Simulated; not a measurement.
# CaMn2P2 (P-3m1): settings compared

One crystal, CaMn2P2, is run at these levels: PBE, RPBE+D4, PBEsol, BLYP; tasks: relaxation of cell and atoms, single point.

Program: an electronic-structure code. These are calculated values, not measurements. Logs are shortened: lines on timing, memory, paths and dates and some standing lists are left out, and cuts for length are marked.

**What was measured.**

From “First-order transitions at the Neel temperatures of trigonal SrMn2P2 and CaMn2P2 single crystals containing corrugated-honeycomb Mn sublattices”, 2021, arxiv:2105.02394, for a bulk crystal of CaMn2P2: band gap 0.088 ± 0.001 eV (from transport).

The runs below are set against these values where they give the same quantity.

### 1 Starting point

Symmetry: P-3m1, No. 164, trigonal system. Conventional cell: a = 3.795 Å, b = 3.795 Å, c = 6.782 Å, α = 90.00°, β = 90.00°, γ = 120.00°. Mn (site symmetry 3m) has 4 P at 2.27 to 2.30 Å as nearest neighbours. Around Ca (site symmetry -3m) lie 6 P at 2.91 Å. P (site symmetry 3m) is surrounded by 4 Mn at 2.27 to 2.30 Å.

The cell is a database's computed one.

### 2 Relaxation of cell and atoms, PBE, collinear spin, ferromagnetic start

The input, input.yaml:

```yaml
crystal:
  lattice:
    - [3.7945547274, 0.0, 0.0]
    - [-1.8972773637, 3.28618079, 0.0]
    - [0.0, 0.0, 6.781744]
  atoms:
    - { symbol: Mn, position: [0.6666666667, 0.3333333333, 0.38335], spin: 4.0 }
    - { symbol: Mn, position: [0.3333333333, 0.6666666667, 0.61665], spin: 4.0 }
    - { symbol: Ca, position: [0.0, 0.0, 0.0] }
    - { symbol: P, position: [0.3333333333, 0.6666666667, 0.281995] }
    - { symbol: P, position: [0.6666666667, 0.3333333333, 0.718005] }
hamiltonian:
  xc: pbe
  pseudopotentials: { kind: paw }
magnetization:
  spin_polarized: true
kpoints:
  mp_grid: { grid: [8, 8, 4] }
scf:
  occupations: { method: fermi_dirac, width: 0.05 }
output:
  forces: true
  stress: true
relax:
  f_tol: 0.01
  max_steps: 40
  cell: { stress_tol: 0.05 }
```

Potentials or basis: built-in PAW.

Launch:

```sh
$ dft run input.yaml --threads 2 --pin off --max-ram 5632MiB --backend cpu --events-out ev --progress --plain --runs-dir out
```

Log:

```text
Warning: RAYON_NUM_THREADS=2 ignored (pool sized by the plan → 2); use --threads N
Engine: dft, x86_64-unknown-linux-gnu
Pseudopotentials: kind: paw
Pseudopotential: Mn, paw, valence charge 15, recommended cutoff 420 eV (normal), Mn.paw
Pseudopotential: Ca, paw, valence charge 10, recommended cutoff 420 eV (normal), Ca.paw
Pseudopotential: P, paw, valence charge 5, recommended cutoff 420 eV (normal), P.paw
Functional definition: PBE
  parameter kappa = 0.804
  parameter beta = 0.06672455060314922
  exchange = pbe_x(kappa = kappa, mu = beta*pi^2/3)
  correlation = pbe_c(beta = beta)
Crystal: 5 atoms, lattice volume = 84.566 Å³
Basis set: ecut = 420 eV, 1643 PW (Γ), exchange–correlation on 54×54×96 points (8 copies of the dense FFT grid, shifted against one another)
Bands: 35, of which v1, the nominal top of the filled ones, is band 25 counted from 1 (24 counted from 0)
Symmetry: 12 space group operations
Space group: P-3m1 (ITA 164), of the structure as read, at distance tolerance 4.4e-5 Å
Magnetic group: BNS 164.85 (UNI 1315), of the structure as read, at distance tolerance 4.4e-5 Å
k-points: 35 of 256
Non-local potential: Mn, projectors of the file, l = 0: 3, l = 1: 2, l = 2: 3, l = 3: 1
Non-local potential: Ca, projectors of the file, l = 0: 3, l = 1: 2, l = 2: 2
Non-local potential: P, projectors of the file, l = 0: 2, l = 1: 2, l = 2: 2
PAW form: soft (Blöchl's): semilocal exchange-correlation on the pseudo side does not see the compensation charge
PAW one-centre angular grid: Mn, 590 points (default); XC on 64 Gauss nodes
PAW one-centre angular grid: Ca, 110 points (default); XC on 64 Gauss nodes
PAW one-centre angular grid: P, 110 points (default); XC on 64 Gauss nodes
Initial density: superposition of atomic densities (chi_scale 0.1, normalization cell, long waves kept (reshape's long-wave potential 0.13 eV rms))
Starting moments: Σ|m| = 8 μB on 2 of 5 sites
Initial wavefunctions: pseudopotential atomic-orbital guess
Functional: x = pbe(κ = 0.804, μ = 0.2195149727645171), c = pbe(β = 0.06672455060314922)
SCF iter   1: F=—  HF=-11128.764877 eV  |F-HF|=—  |Δ(HF+E_count)|=         —  Δρ=5.48e-2 (↑5.48e-2 ↓2.53e-2)  dr2=1.00e1  dr2_m=6.24e-1  M=6.597 μB ∫|m|=7.111 μB  β_m=0.30  ethr=3.10e-3  ⟨swp⟩=9.9  Hψ=13222  notcnv=0
Mixer restart at iter 1: flushing history
preconditioner: auto → Kerker (q_TF=auto, 2.500 Å⁻¹)  [metal: Δε(μ)=0.008 eV  Ē_g=6.807 eV  σ=0.050 eV  W_gap=0.04  n_scr=22 (ndim 8)  ℏωp=20.6 eV  f_vac=0.000  D(μ)=5.52/eV (n_scr^D=54)]
spin=Collinear: Kerker preconditioning applied to the charge; magnetization (m = ρ↑ − ρ↓) channel mixes plain (no charge-response kernel on spin).
SCF iter   2: F=—  HF=-11127.365728 eV  |F-HF|=—  |Δ(HF+E_count)|=    1.40e0  Δρ=2.63e-2 (↑2.63e-2 ↓2.43e-2)  dr2=2.81e0  dr2_m=3.14e-1  M=6.447 μB ∫|m|=6.973 μB  β_m=0.43  ethr=3.10e-3  ⟨swp⟩=3.1  Hψ=4183  notcnv=0  defer=185
SCF iter   3: F=—  HF=-11127.960782 eV  |F-HF|=—  |Δ(HF+E_count)|=   5.95e-1  Δρ=2.79e-2 (↑1.95e-2 ↓2.79e-2)  dr2=4.27e-1  dr2_m=3.85e-1  M=5.823 μB ∫|m|=6.450 μB  β_m=0.71  ethr=3.10e-3  ⟨swp⟩=3.1  Hψ=3757  notcnv=0  defer=186
SCF iter   4: F=—  HF=-11128.958844 eV  |F-HF|=—  |Δ(HF+E_count)|=   9.98e-1  Δρ=2.27e-2 (↑1.60e-2 ↓2.27e-2)  dr2=2.16e-1  dr2_m=2.73e-1  M=5.140 μB ∫|m|=5.847 μB  β_m=0.78  ethr=8.54e-4  ⟨swp⟩=2.8  Hψ=3768  notcnv=0  defer=185
SCF iter   5: F=—  HF=-11129.509463 eV  |F-HF|=—  |Δ(HF+E_count)|=         —  Δρ=3.65e-2 (↑3.65e-2 ↓2.23e-2)  dr2=1.54e-1  dr2_m=6.59e-1  M=4.045 μB ∫|m|=4.657 μB  β_m=0.86  ethr=4.33e-4  ⟨swp⟩=3.1  Hψ=4404  notcnv=0  defer=196
Mixer restart at iter 5: flushing history
SCF iter   6: F=—  HF=-11129.432969 eV  |F-HF|=—  |Δ(HF+E_count)|=   7.65e-2  Δρ=1.24e-2 (↑1.14e-2 ↓1.24e-2)  dr2=4.29e-1  dr2_m=6.82e-4  M=4.163 μB ∫|m|=4.716 μB  β_m=0.81  ethr=3.07e-4  ⟨swp⟩=3.7  Hψ=5553  notcnv=0  defer=192
SCF iter   7: F=—  HF=-11129.433266 eV  |F-HF|=—  |Δ(HF+E_count)|=   2.97e-4  Δρ=1.48e-2 (↑1.48e-2 ↓3.24e-3)  dr2=9.29e-2  dr2_m=5.47e-2  M=3.865 μB ∫|m|=4.401 μB  β_m=0.75  ethr=3.07e-4  ⟨swp⟩=3.8  Hψ=5844  notcnv=0  defer=178
SCF iter   8: F=—  HF=-11129.398386 eV  |F-HF|=—  |Δ(HF+E_count)|=   3.49e-2  Δρ=4.61e-3 (↑4.61e-3 ↓1.49e-3)  dr2=6.84e-3  dr2_m=6.38e-3  M=3.894 μB ∫|m|=4.419 μB  β_m=0.88  ethr=1.86e-4  ⟨swp⟩=2.7  Hψ=3993  notcnv=0  defer=174
SCF iter   9: F=—  HF=-11129.396356 eV  |F-HF|=—  |Δ(HF+E_count)|=   2.03e-3  Δρ=1.59e-3 (↑1.59e-3 ↓3.10e-4)  dr2=1.94e-3  dr2_m=4.46e-4  M=3.886 μB ∫|m|=4.404 μB  β_m=0.94  ethr=1.37e-5  ⟨swp⟩=2.3  Hψ=3837  notcnv=0  defer=174
SCF iter  10: F=—  HF=-11129.396279 eV  |F-HF|=—  |Δ(HF+E_count)|=   7.74e-5  Δρ=3.75e-4 (↑3.75e-4 ↓8.34e-5)  dr2=1.42e-4  dr2_m=2.52e-5  M=3.891 μB ∫|m|=4.407 μB  β_m=0.97  ethr=3.88e-6  ⟨swp⟩=2.0  Hψ=3303  notcnv=0  defer=174
[... 40 lines left out ...]
relax step   3: F+E_penalty+E_count = -11129.39709958 eV  Δ(F+E_penalty+E_count) = -1.866e-4 eV  max|allowed force component| = 6.737e-3 eV/Å  Δτ_max = 0.0028 Å  P = -0.019 GPa  Ω = 84.163 Å³  energy of the carried Pulay correction = +6.918e-5 eV  (8 SCF iters, dr2 threshold 9.19e-8 eV, accepted)
Initial wavefunctions: pseudopotential atomic-orbital guess (no wavefunctions were taken with the density)
iter 1 solved again at ethr=2.16e-6 eV; its pass at ethr=3.10e-3 eV (dr2=1.08e-3 eV) is discarded
SCF iter   1: F=—  HF=-11129.397035 eV  |F-HF|=—  |Δ(HF+E_count)|=         —  Δρ=4.63e-6 (↑4.63e-6 ↓3.78e-6)  dr2=1.80e-8  dr2_m=5.51e-9  M=3.837 μB ∫|m|=4.350 μB  β_m=0.65  ethr=2.16e-6  ⟨swp⟩=3.0  Hψ=18307  notcnv=0
eigensolver tolerance schedule: the retry pair's looser diagonalisation over-reported the residual by 59927.48 of it (diagonalisation noise at an unbounded share of the residual, at the tolerance the schedule requests for it); recorded, not acted on — ethr = c·dr2/N_el stays at c = 1.0e-1
preconditioner: auto → Kerker (q_TF=auto, 2.043 Å⁻¹)  [metal: Δε(μ)=0.003 eV  Ē_g=10.102 eV  σ=0.050 eV  W_gap=0.02  n_scr=10 (ndim 8)  ℏωp=22.9 eV  f_vac=0.000  D(μ)=3.49/eV (n_scr^D=34)]
spin=Collinear: Kerker preconditioning applied to the charge; magnetization (m = ρ↑ − ρ↓) channel mixes plain (no charge-response kernel on spin).
SCF iter   2: F=—  HF=-11129.397035 eV  |F-HF|=—  |Δ(HF+E_count)|=   6.61e-7  Δρ=1.64e-6 (↑1.25e-6 ↓1.64e-6)  dr2=3.61e-9  dr2_m=2.71e-10  M=3.837 μB ∫|m|=4.350 μB  β_m=0.50  ethr=3.61e-11  ⟨swp⟩=4.0  Hψ=6429  notcnv=0
SCF iter   3: F=—  HF=-11129.397035 eV  |F-HF|=—  |Δ(HF+E_count)|=   1.68e-9  Δρ=8.73e-7 (↑6.87e-7 ↓8.73e-7)  dr2=1.30e-9  dr2_m=1.06e-10  M=3.837 μB ∫|m|=4.350 μB  β_m=0.65  ethr=7.21e-12  ⟨swp⟩=2.5  Hψ=3660  notcnv=0
SCF iter   4: F=—  HF=-11129.397035 eV  |F-HF|=—  |Δ(HF+E_count)|=   1.27e-9  Δρ=4.76e-7 (↑4.76e-7 ↓4.04e-7)  dr2=5.60e-10  dr2_m=4.67e-12  M=3.837 μB ∫|m|=4.350 μB  β_m=0.60  ethr=2.60e-12  ⟨swp⟩=2.1  Hψ=3174  notcnv=0
SCF iter   5: F=—  HF=-11129.397035 eV  |F-HF|=—  |Δ(HF+E_count)|=  4.04e-10  Δρ=3.24e-7 (↑8.07e-8 ↓3.24e-7)  dr2=1.40e-10  dr2_m=2.03e-11  M=3.837 μB ∫|m|=4.350 μB  β_m=0.80  ethr=1.12e-12  ⟨swp⟩=2.1  Hψ=3150  notcnv=0
SCF iter   6: F=—  HF=-11129.397035 eV  |F-HF|=—  |Δ(HF+E_count)|=  5.53e-10  Δρ=2.44e-7 (↑2.44e-7 ↓1.53e-7)  dr2=3.62e-11  dr2_m=2.63e-11  M=3.837 μB ∫|m|=4.350 μB  β_m=0.90  ethr=1.00e-12  ⟨swp⟩=2.1  Hψ=3425  notcnv=0
SCF iter   7: F=—  HF=-11129.397035 eV  |F-HF|=—  |Δ(HF+E_count)|=  1.82e-11  Δρ=1.22e-7 (↑1.22e-7 ↓3.18e-8)  dr2=1.12e-11  dr2_m=2.58e-12  M=3.837 μB ∫|m|=4.350 μB  β_m=0.92  ethr=1.00e-12  ⟨swp⟩=1.2  Hψ=2501  notcnv=0
SCF iter   8: F=-11129.397035 eV  HF=-11129.397035 eV  |F-HF|=1.46e-11  |Δ(HF+E_count)|=  1.09e-11  Δρ=6.72e-8 (↑6.72e-8 ↓5.18e-8)  dr2=1.57e-11  dr2_m=8.80e-14  M=3.837 μB ∫|m|=4.350 μB  ethr=1.00e-12  ⟨swp⟩=3.0  Hψ=7419  notcnv=0
SCF 4 converged in 8 iterations: F = -11129.397035 eV  dr2 = 1.57e-11
relax step   4: F+E_penalty+E_count = -11129.39703478 eV  Δ(F+E_penalty+E_count) = +6.480e-5 eV  max|allowed force component| = 6.679e-3 eV/Å  Δτ_max = 0.0000 Å  P = -0.020 GPa  Ω = 84.163 Å³  stress off target by 4.23e-2 GPa  SCF on the basis re-selected at this cell (its energy is not comparable with the rows above)  (8 SCF iters)
basis re-selected at this cell: Δ(F+E_penalty+E_count) = +6.480e-5 eV, ΔP = -0.001 GPa vs the last step (what re-selecting the basis moved, of the pressure what is left beyond the Pulay correction that the steps carried, after the strain that the cell walked since its last selection, with what the two solves' SCF thresholds leave and, on support functions, any second-order correction that the steps lacked; it is no measure of the basis error at this ecutwfc). This SCF's stress stands 4.23e-2 GPa from its target on what of the cell is left free (relax.cell.stress_tol is 5.00e-2 GPa) and its largest allowed force component is 6.68e-3 eV/Å (relax.f_tol is 1.00e-2 eV/Å): within both
SCF converged after 8 iterations
Magnetization: 3.8373 μB (26.9187 up, 23.0813 down)
Absolute magnetization: 4.3525 μB (∫|ρ↑−ρ↓|, with the PAW one-centre terms)
Spin contamination: 0.1304 ħ² per cell (⟨S²⟩ above its minimum at these occupations)
Per-site moments (μB) at R_I (Å): [(1.8437787817839715, 0.9337093592963166), (1.843778781783971, 0.9337093592963169), (-0.0015771516173741318, 1.1977202475449704), (-0.07692041182720391, 0.9337093592963169), (-0.07692041182720469, 0.9337093592963166)]
Free energy (F): -11129.397035 eV
Harris-Foulkes:  -11129.397035 eV  (|F-HF|=1.46e-11)
Internal energy: -11129.368758 eV  (E = F + TS)
E sigma→0 (E₀):  -11129.382896 eV
Entropy (-TS):   -0.028277 eV (-5.655 meV/atom)
Fermi energy:    11.122503 eV
--- Per-component energies (eV) ---
  E_band       = -643.560733
  E_kinetic    = 1039.261361
  E_local      = -6183.322647  (includes V_loc(G=0)·N_el)
  E_nonlocal   = 613.368259
  E_hartree    = 2577.272066
  E_xc         = -491.950119
  E_vxc        = -589.621430  (∫ρ·V_xc dr)
  E_paw        = -4597.480392  (= ΣΔE_a)
  E_vpaw       = -677.790744  (= ΣTr[D̂ρ^β])
  E_aug_tail   = -0.000021  (compensation charges beyond the density's cutoff)
  E_ewald      = -4086.517265
  E_smearing   = -0.028277  (= −TS)
  E_closure    = -0.000000  (closes the sum)
  Σ components = -11129.397035   (vs F -11129.397035, Δ=0.00e0)
--- Forces (eV/Å), atoms counted from 1 ---
  atom   1  Mn     0.00000000    -0.00000000    -0.00667860
  atom   2  Mn    -0.00000000     0.00000000     0.00667860
  atom   3  Ca     0.00000000     0.00000000     0.00000000
  atom   4  P      0.00000000    -0.00000000     0.00551699
  atom   5  P     -0.00000000     0.00000000    -0.00551699
  max |Σ_I F_I| component: 3.47e-18 eV/Å
--- Stress (GPa, compression-positive) ---
       -0.008544      -0.000000       0.000000
       -0.000000      -0.008544      -0.000000
        0.000000      -0.000000      -0.042347
  P = ⅓ Tr σ = -0.0198 GPa (-0.198 kbar)
--- Relaxed structure (3 steps of the walk, 3 accepted, 1 SCFs on fresh bases) ---
  F+E_penalty+E_count = -11129.39703478 eV   max|allowed force component| = 6.679e-3 eV/Å   (the final SCF, on the basis selected at the relaxed cell)
  cell:  # Å, volume = 84.1628 Å³
    - [3.7875011518761963, -6.659834078710841e-34, -1.41626728956684e-18]
    - [-1.8937505759380981, 3.28007221438761, 7.081336447834201e-19]
    - [-2.5311961174338408e-18, -9.918882242408624e-35, 6.7746058628382935]
  atoms:
    - { symbol: Mn, position: [0.6666666666666666, 0.3333333333333333, 0.3839104459285907] }
    - { symbol: Mn, position: [0.3333333333333333, 0.6666666666666666, 0.6160895540714093] }
    - { symbol: Ca, position: [6.717630570193735e-35, -2.686151333689525e-36, 2.557931228275215e-20] }
    - { symbol: P, position: [0.3333333333333333, 0.6666666666666666, 0.2819685902032603] }
    - { symbol: P, position: [0.6666666666666666, 0.3333333333333333, 0.7180314097967396] }
```

Wall time 56 s (2 threads of Intel Xeon at 2.50GHz (Skylake/Cascade Lake), shared host); peak memory 0.52 GiB.

What came out:

- Free energy: -11129.3970 eV
- Relaxed volume: 16.83 Å³/atom
- Relaxed cell: a = 3.788 Å, b = 3.788 Å, c = 6.775 Å, α = 90.00°, β = 90.00°, γ = 120.00°
- Space group after relaxing (to 0.05 Å): P-3m1 (No. 164)
- Energy gained by relaxing: 0.2 meV/atom
- Ionic steps: 4
- Pressure after relaxing: 0.0 GPa
- Largest force after relaxing: 0.007 eV/Å
- Net moment: 3.84 μB per cell
- Absolute moment: 4.35 μB per cell
- Site moments: Mn +1.84; Ca -0.00; P -0.08 μB

Forces in eV/Å, atoms in the order of the input:
```
Mn   0.000  0.000 -0.007
Mn   0.000  0.000  0.007
Ca   0.000  0.000  0.000
P    0.000  0.000  0.006
P    0.000  0.000 -0.006
```

Step by step:
```tsv
step	energy change (eV)	largest force (eV/Å)	volume (Å³)
1	0.0000	0.0567	84.57
2	-0.0006	0.0384	84.22
3	-0.0008	0.0067	84.16
4	-0.0008	0.0067	84.16
```

Final structure:
```
Mn Ca P
1.0
     3.78750    0.00000    0.00000
    -1.89375    3.28007    0.00000
     0.00000    0.00000    6.77461
Mn Ca P
2 1 2
Direct
  0.66667 0.33333 0.38391
  0.33333 0.66667 0.61609
  0.00000 0.00000 0.00000
  0.33333 0.66667 0.28197
  0.66667 0.33333 0.71803
```

Caveat: the plane-wave basis is chosen anew once the cell has moved, so the energies of steps on either side of that aren't comparable; only a ferromagnetic start was run, and an antiferromagnetic order may lie lower in energy.

### 3 Relaxation of cell and atoms, RPBE+D4, collinear spin, ferromagnetic start

Edit input.yaml of step 2 so:

```diff
@@ -12,4 +12,5 @@
 hamiltonian:
-  xc: pbe
+  xc: rpbe
   pseudopotentials: { kind: paw }
+  dispersion: d4
 magnetization:
```

Potentials or basis: built-in PAW.

Launch:

```sh
$ dft run input.yaml --threads 2 --pin off --max-ram 5632MiB --backend cpu --events-out ev --progress --plain --runs-dir out
```

Run time: 1.7 min. Hardware: 2 threads of Intel Xeon at 2.50GHz (Skylake/Cascade Lake), shared host; peak memory 0.53 GiB.

Results (log left out):

```
Free energy                            : -11152.4532 eV
Relaxed volume                         : 16.31 Å³/atom
Relaxed cell                           : a = 3.743 Å, b = 3.743 Å, c = 6.722 Å, α = 90.00°, β = 90.00°, γ = 120.00°
Space group after relaxing (to 0.05 Å) : P-3m1 (No. 164)
Energy gained by relaxing              : 6.0 meV/atom
Ionic steps                            : 7
Pressure after relaxing                : 0.0 GPa
Net moment                             : 3.78 μB per cell
Absolute moment                        : 4.30 μB per cell
Site moments                           : Mn +1.82; Ca -0.00; P -0.08 μB
```

The path:
| step | energy change (eV) | largest force (eV/Å) | volume (Å³) |
| --- | --- | --- | --- |
| 1 | 0.0000 | 0.0408 | 84.57 |
| 2 | -0.0231 | 0.1864 | 81.81 |
| 3 | -0.0304 | 0.0343 | 81.56 |
| 4 | -0.0306 | 0.0057 | 81.56 |
| 5 | -0.0300 | 0.0058 | 81.56 |
| 6 | -0.0300 | 0.0006 | 81.54 |
| 7 | -0.0300 | 0.0006 | 81.54 |

Final structure:
```cif
data_structure
_symmetry_space_group_name_H-M 'P 1'
_symmetry_Int_Tables_number 1
_cell_length_a 3.7427
_cell_length_b 3.7427
_cell_length_c 6.7217
_cell_angle_alpha 90.000
_cell_angle_beta 90.000
_cell_angle_gamma 120.000
_cell_volume 81.54
loop_
_atom_site_label
_atom_site_type_symbol
_atom_site_fract_x
_atom_site_fract_y
_atom_site_fract_z
_atom_site_occupancy
Mn1 Mn 0.66667 0.33333 0.38390 1
Mn2 Mn 0.33333 0.66667 0.61610 1
Ca1 Ca 0.00000 0.00000 0.00000 1
P1 P 0.33333 0.66667 0.28031 1
P2 P 0.66667 0.33333 0.71969 1
```

Caveat: the plane-wave basis is chosen anew once the cell has moved, so the energies of steps on either side of that aren't comparable; only a ferromagnetic start was run, and an antiferromagnetic order may lie lower in energy; the PAW data sets come from PBE, with cores solved anew for the run's functional, which leaves a small shift of forces and pressure.

### 4 Relaxation of cell and atoms, PBEsol, collinear spin, ferromagnetic start

Edit input.yaml of step 3 so:

```diff
@@ -12,5 +12,4 @@
 hamiltonian:
-  xc: rpbe
+  xc: pbesol
   pseudopotentials: { kind: paw }
-  dispersion: d4
 magnetization:
```

Launch:

```sh
$ dft run input.yaml --threads 2 --pin off --max-ram 5632MiB --backend cpu --events-out ev --progress --plain --runs-dir out
```

Run time: 83 s. Hardware: 2 threads of Intel Xeon at 2.50GHz (Skylake/Cascade Lake), shared host; peak memory 0.53 GiB.

Results (log left out):

```
Free energy                            : -11014.9223 eV
Relaxed volume                         : 16.10 Å³/atom
Relaxed cell                           : a = 3.728 Å, b = 3.728 Å, c = 6.687 Å, α = 90.00°, β = 90.00°, γ = 120.00°
Space group after relaxing (to 0.05 Å) : P-3m1 (No. 164)
Energy gained by relaxing              : 14.4 meV/atom
Ionic steps                            : 6
Pressure after relaxing                : 0.0 GPa
Largest force after relaxing           : 0.005 eV/Å
Net moment                             : 3.41 μB per cell
Absolute moment                        : 3.84 μB per cell
Site moments                           : Mn +1.63; Ca -0.00; P -0.06 μB
```

Forces on the atoms (eV/Å):
```
Mn   0.000  0.000  0.001
Mn   0.000  0.000 -0.001
Ca   0.000  0.000  0.000
P    0.000  0.000 -0.005
P    0.000  0.000  0.005
```

The path:
```tsv
step	energy change (eV)	largest force (eV/Å)	volume (Å³)
1	0.0000	0.3174	84.57
2	-0.0560	0.3794	80.79
3	-0.0713	0.0829	80.40
4	-0.0724	0.0192	80.52
5	-0.0725	0.0048	80.48
6	-0.0719	0.0048	80.48
```

Final structure:
```cif
data_structure
_symmetry_space_group_name_H-M 'P 1'
_symmetry_Int_Tables_number 1
_cell_length_a 3.7279
_cell_length_b 3.7279
_cell_length_c 6.6874
_cell_angle_alpha 90.000
_cell_angle_beta 90.000
_cell_angle_gamma 120.000
_cell_volume 80.48
loop_
_atom_site_label
_atom_site_type_symbol
_atom_site_fract_x
_atom_site_fract_y
_atom_site_fract_z
_atom_site_occupancy
Mn1 Mn 0.66667 0.33333 0.38361 1
Mn2 Mn 0.33333 0.66667 0.61639 1
Ca1 Ca 0.00000 0.00000 0.00000 1
P1 P 0.33333 0.66667 0.28298 1
P2 P 0.66667 0.33333 0.71702 1
```

Caveat: the plane-wave basis is chosen anew once the cell has moved, so the energies of steps on either side of that aren't comparable; only a ferromagnetic start was run, and an antiferromagnetic order may lie lower in energy; the PAW data sets come from PBE, with cores solved anew for the run's functional, which leaves a small shift of forces and pressure.

(Continued in part 2 of 2.)
